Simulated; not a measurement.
A run of the program is set up as follows.

input.yaml

```yaml
crystal:
  lattice:
    - [6.6065, 0.0, 0.0]
    - [-3.2505440691, 5.881070261, 0.0]
    - [-1.7331874072, -1.2020717223, 6.3879812794]
  atoms:
    - { symbol: Re, position: [0.2526, 0.6973, 0.5057] }
    - { symbol: Re, position: [0.7474, 0.3027, 0.4943] }
    - { symbol: Re, position: [0.6962, 0.698, 0.5063] }
    - { symbol: Re, position: [0.3038, 0.302, 0.4937] }
    - { symbol: Se, position: [0.0107, 0.8779, 0.2911] }
    - { symbol: Se, position: [0.9893, 0.1221, 0.7089] }
    - { symbol: Se, position: [0.017, 0.638, 0.778] }
    - { symbol: Se, position: [0.983, 0.362, 0.222] }
    - { symbol: Se, position: [0.5125, 0.64, 0.7772] }
    - { symbol: Se, position: [0.4875, 0.36, 0.2228] }
    - { symbol: Se, position: [0.5107, 0.8779, 0.2911] }
    - { symbol: Se, position: [0.4893, 0.1221, 0.7089] }
hamiltonian:
  xc: lda
  pseudopotentials: { kind: paw }
kpoints:
  mp_grid: { grid: [5, 5, 4] }
scf:
  occupations: { method: fermi_dirac, width: 0.05 }
output:
  forces: true
  stress: true
  write_density: true
  write_potential: true
  elf: true
  volumetric_format: npy
relax:
  f_tol: 0.01
  max_steps: 40
  cell: { stress_tol: 0.05 }
```

Potentials or basis: built-in PAW.

Command:

```sh
$ dft run input.yaml --threads 4 --pin off --max-ram 11264MiB --backend cpu --events-out ev --progress --plain --runs-dir out
```

Estimate the band gap on the k mesh.

1.02 eV, indirect (least direct gap 1.12 eV).

Predict the relaxed volume.

20.18 Å³/atom.

The path:
```tsv
step	energy change (eV)	largest force (eV/Å)	volume (Å³)
1	0.0000	2.2815	248.19
2	-1.0167	1.2738	238.81
3	-1.1567	0.2122	244.40
4	-1.1673	0.1607	242.76
5	-1.1711	0.0467	241.70
6	-1.1716	0.0254	242.09
7	-1.1717	0.0046	242.18
8	-1.1701	0.0045	242.18
```

Caveat: odd divisions of the mesh miss points on the zone boundary, where band edges often lie, so the gap on the mesh can be too wide; the plane-wave basis is chosen anew once the cell has moved, so the energies of steps on either side of that aren't comparable; spin-orbit coupling is left out, which moves the levels of the heavy elements; the PAW data sets come from PBE, with cores solved anew for the run's functional, which leaves a small shift of forces and pressure. Zero-point motion and thermal expansion aren't in these numbers.

Cost: the LDA cell relaxation behind this (12 atoms in its input) took 6 min (wall time) on 4 threads of Intel Xeon at 2.5 GHz (Skylake/Cascade Lake), with a peak memory of 1.5 GiB. The host was shared, and the program was a development build.
